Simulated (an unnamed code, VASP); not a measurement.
**One calculation of SnS, two programs**

The input INCAR:

```
SYSTEM = SnS
PREC = Accurate ; ENCUT = 520
EDIFF = 1E-7 ; ISMEAR = -1
SIGMA = 0.05 ; LREAL = .FALSE.
LASPH = .TRUE. ; NELM = 100
ALGO = Normal ; ISIF = 2
LWAVE = .FALSE. ; LCHARG = .FALSE.
GGA = PE ; NBANDS = 28
```

File KPOINTS:

```
Automatic mesh
0
G
  7 7 7
  0 0 0
```

File POSCAR:

```
SnS
1.0
    2.0877354996     -5.7780143529      0.0000000000
    2.0877354996      5.7780143529      0.0000000000
    0.0000000000      0.0000000000      4.2046630578
Sn S
2 2
Direct
    0.1200000000      0.8800000000      0.7500000000
    0.8800000000      0.1200000000      0.2500000000
    0.3490000000      0.6510000000      0.7500000000
    0.6510000000      0.3490000000      0.2500000000
```

File input.yaml:

```yaml
crystal:
  lattice:
    - [2.0877354996, -5.7780143529, 0.0]
    - [2.0877354996, 5.7780143529, 0.0]
    - [0.0, 0.0, 4.2046630578]
  atoms:
    - { symbol: Sn, position: [0.12, 0.88, 0.75] }
    - { symbol: Sn, position: [0.88, 0.12, 0.25] }
    - { symbol: S, position: [0.349, 0.651, 0.75] }
    - { symbol: S, position: [0.651, 0.349, 0.25] }
hamiltonian:
  xc: pbe
  pseudopotentials: { kind: paw }
kpoints:
  mp_grid: { grid: [7, 7, 7] }
scf:
  occupations: { method: fermi_dirac, width: 0.05 }
output:
  forces: true
  stress: true
  eigenvalues: true
```

Change from the starting cell: volume scaled by 1.02.

Alike in both runs: task single point; functional PBE; k mesh 7 × 7 × 7; occupations fermi-dirac, width 0.05 eV; no spin polarisation.

```csv
,VASP,unnamed code
version,VASP 6.6.1,unnamed code
potentials or method,"VASP PAW PBE potentials, release 64 (Sn_d, S)",unnamed-code PAW
plane-wave cutoff (eV),520,420
valence electrons in the cell,40,40
```

VASP gave:

| Quantity | Value |
| --- | --- |
| gap on the k mesh at the Fermi level (eV) | 0.91 |
| least direct gap on the mesh (eV) | 1.01 |
| pressure (GPa) | -2.4 |
| largest component of the traceless stress (GPa) | 0.86 |
| rms of the force components (eV/Å) | 0.219 |

Task: Estimate the unnamed code's values.

Result: gap on the k mesh at the Fermi level (eV): 0.91; least direct gap on the mesh (eV): 1.01; pressure (GPa): -2.3; largest component of the traceless stress (GPa): 0.89; rms of the force components (eV/Å): 0.219.

Atom by atom the forces differ by 0.001 eV/Å (rms over components).

Caveats: spin-orbit coupling is left out, which moves the levels of the heavy elements; the cell was measured hot, at 905 K; an odd mesh through Γ misses points on the zone boundary, where band edges often lie (VASP); odd divisions of the mesh miss points on the zone boundary, where band edges often lie, so the gap on the mesh can be too wide (unnamed code).

Run times:

|  | VASP | unnamed code |
| --- | --- | --- |
| wall time | not given | 8.7 s |
| run on | 1 core | 1 thread |
| processor | Intel Xeon Platinum 8375C (Ice Lake) | Intel Xeon at 2.3 GHz |
| launch command | `mpirun -np 1 vasp_std > vasp.out` | `dft run input.yaml --threads 1 --pin off --max-ram 3584MiB --backend cpu --events-out ev --progress --plain --runs-dir out` |

Each run was timed once on a shared host, so it is rough. A time includes anything else that the run computed. The unnamed code was a development build.
